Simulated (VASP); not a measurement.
Here is a VASP 6.6.1 calculation.

The input INCAR:

```
SYSTEM = ZrOs
  ALGO = Fast
  EDIFF = 1E-6
  ENCUT = 520
  GGA = PE
  ISIF = 2
  ISMEAR = -1
  LASPH = .TRUE.
  LCHARG = .TRUE.
  LELF = .TRUE.
  LREAL = .FALSE.
  LVHAR = .TRUE.
  LWAVE = .FALSE.
  NBANDS = 17
  NELM = 100
  PREC = Accurate
  SIGMA = 0.05
```

File KPOINTS:

```
k-points
0
G
  13 13 13
  0 0 0
```

Contents of POSCAR:

```
ZrOs
1.0
    3.2630000000      0.0000000000      0.0000000000
    0.0000000000      3.2630000000      0.0000000000
    0.0000000000      0.0000000000      3.2630000000
Zr Os
1 1
Direct
    0.5000000000      0.5000000000      0.5000000000
    0.0000000000      0.0000000000      0.0000000000
```

Potentials or basis: VASP PAW PBE potentials, release 64 (Zr_sv, Os).

Run with:

```sh
$ cat potpaw_PBE.64/Zr_sv/POTCAR potpaw_PBE.64/Os/POTCAR > POTCAR
$ mpirun -np 1 vasp_std > vasp.out
```

(1) What does it give for the pressure?

(2) Predict the band gap on the k mesh.

Answers

(1) 3.8 GPa.

(2) none (metal or under the smearing width).

The PBE single point behind this (2 atoms in its input) took 75 s on one MPI rank of AMD EPYC 7R43 (Zen 3). The host was shared, so the time is rough.
